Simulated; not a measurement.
LaAs2Ru2: convergence with ecutrho ratio

Input of the first run (ecutrho ratio 4); the others differ in this setting and in those tied to it:

Contents of input.yaml:

```yaml
crystal:
  lattice:
    - [-2.0903382746, 2.0903382746, 5.463883134]
    - [2.0903382746, -2.0903382746, 5.463883134]
    - [2.0903382746, 2.0903382746, -5.463883134]
  atoms:
    - { symbol: La, position: [0.0, 0.0, 0.0] }
    - { symbol: Ru, position: [0.25, 0.75, 0.5] }
    - { symbol: Ru, position: [0.75, 0.25, 0.5] }
    - { symbol: As, position: [0.63769329, 0.63769329, 0.0] }
    - { symbol: As, position: [0.36230671, 0.36230671, 0.0] }
hamiltonian:
  xc: pbesol
  pseudopotentials: { kind: paw }
kpoints:
  mp_grid: { grid: [8, 8, 8] }
scf:
  occupations: { method: methfessel_paxton, width: 0.05 }
output:
  forces: true
  stress: true
  eigenvalues: true
basis:
  ecutrho_ratio: 4
```

Potentials or basis: built-in PAW.

The run is started by

```console
$ dft run input.yaml --threads 2 --pin off --max-ram 5632MiB --backend cpu --events-out ev --progress --plain --runs-dir out
```

The cell is a database's computed one.

Hardware: 2 threads of Intel(R) Xeon(R) 6975P-C (Granite Rapids), with other jobs on the host.

```csv
ecutrho ratio,"energy less the tightest run, at zero smearing (meV/atom)",SCF cycles,CPU time (s),peak memory (GiB)
4,0.00,7,6.9,0.57
5,0.00,7,6.8,0.58
6,0.00,7,7,0.6
8,0.00,7,6.9,0.64
10,0.00,7,7.5,0.7
12,0.00,7,7.3,0.73
```

Against the tightest run, the energy stays within 1 meV/atom from 4 on. The tightest run that finished is the yardstick and may itself not be fully converged.

 Spin-orbit coupling is left out, which matters for the levels of La.
